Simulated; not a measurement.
## Structure relaxation of RbHO

Method: DFT PBE, scalar-relativistic, plane waves, PAW. Cutoff 420 eV, Γ-centred k mesh, Gaussian smearing, no spin polarisation in the final step.

This is the end of a relaxation of cell and atoms.

```yaml
crystal:
  lattice:
    - [4.22262, 0.00000, 0.00000]
    - [0.00000, 4.24483, 0.00000]
    - [-1.54577, 0.00000, 6.14589]
  atoms:
    - { symbol: Rb, position: [0.17554, 0.25000, 0.29609] }
    - { symbol: Rb, position: [0.82446, 0.75000, 0.70391] }
    - { symbol: H, position: [0.44997, 0.25000, 0.90040] }
    - { symbol: H, position: [0.55003, 0.75000, 0.09960] }
    - { symbol: O, position: [0.32201, 0.25000, 0.75062] }
    - { symbol: O, position: [0.67799, 0.75000, 0.24938] }
```

Energies over the elements count from the elements' standard structures at the same level (H₂, O₂ as molecules), with no empirical corrections.

(1) What space group does it have?

(2) How far does it lie from the elements in energy?

(3) Is it a metal?

## Answers

(1) P2_1/m (No. 11). Conventional cell: a = 4.223 Å, b = 4.245 Å, c = 6.337 Å, β = 104.1°. Around Rb lie 5 O at 2.79–3.07 Å and 3 H at 3.01–3.08 Å (next H at 3.38 Å); around H lie 1 O at 0.97 Å; O is coordinated by 1 H at 0.97 Å.

(2) -1.276 eV/atom.

(3) No, the gap on the 6×6×4 mesh is 2.99 eV.

The final run used a 6×6×4 mesh on its 6-atom cell and 0.02 eV smearing.

Cost: 3 runs of about 3.2 core-minutes in all, on Arm Neoverse V1 (shared hosts).